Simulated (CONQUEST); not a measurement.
The system is Au.

```xyz
2
Lattice="2.8779 0.0000 0.0000 0.0000 2.8779 0.0000 0.0000 0.0000 4.0700" Properties=species:S:1:pos:R:3 pbc="T T T"
Au    0.0000    0.0000    0.0000
Au    1.4390    1.4390    2.0350
```

| Quantity | Value |
| --- | --- |
| Program | CONQUEST 1.3 |
| Task | single point |
| Functional | PBE |
| Potentials or basis | PseudoDojo NC PBE, SZ, grid cutoff 120 Ha |
| k mesh | 9 × 9 × 7 |
| Occupations | fermi-dirac, width 0.05 eV |
| Spin | no spin polarisation |

On this cell: pressure 35.7 GPa; largest force zero by symmetry; band gap on the k mesh none (metal or under the smearing width).

The same run follows on a disturbed copy (atoms of the box moved at random, drawn with an rms of 0.05 Å):

```
CELL_PARAMETERS angstrom
2.87792 0.00000 0.00000
0.00000 2.87792 0.00000
0.00000 0.00000 4.07000
ATOMIC_POSITIONS crystal
Au 0.00248 0.00546 0.00169
Au 0.49070 0.49405 0.50247
```

Question: What does the disturbed cell give?

Answer: The energy (extrapolated to zero smearing) moves by +2.3 meV/atom; pressure 35.9 GPa; largest force 0.195 eV/Å; band gap on the k mesh none (metal or under the smearing width).

Forces on the atoms (eV/Å):
```
Au  -0.135 -0.132  0.041
Au   0.136  0.133 -0.044
```

Caveats: the atomic basis is small; the box holds several primitive cells, so bands are folded and the points are those of the box's own zone; the basis of atomic orbitals isn't converged, which shifts pressures, moduli and gaps; the pressure on the cell as given is tens of GPa (some runs); the run breaks the cell's symmetry a little (some runs).

Timing: of two timed runs behind this (PBE single point), the shorter needed 9.8 s of wall time and the longer 10 s, on one thread of AMD EPYC 9R45 (Zen 5). Launch command: `Conquest`. The hosts were shared with other jobs, which can slow a run.
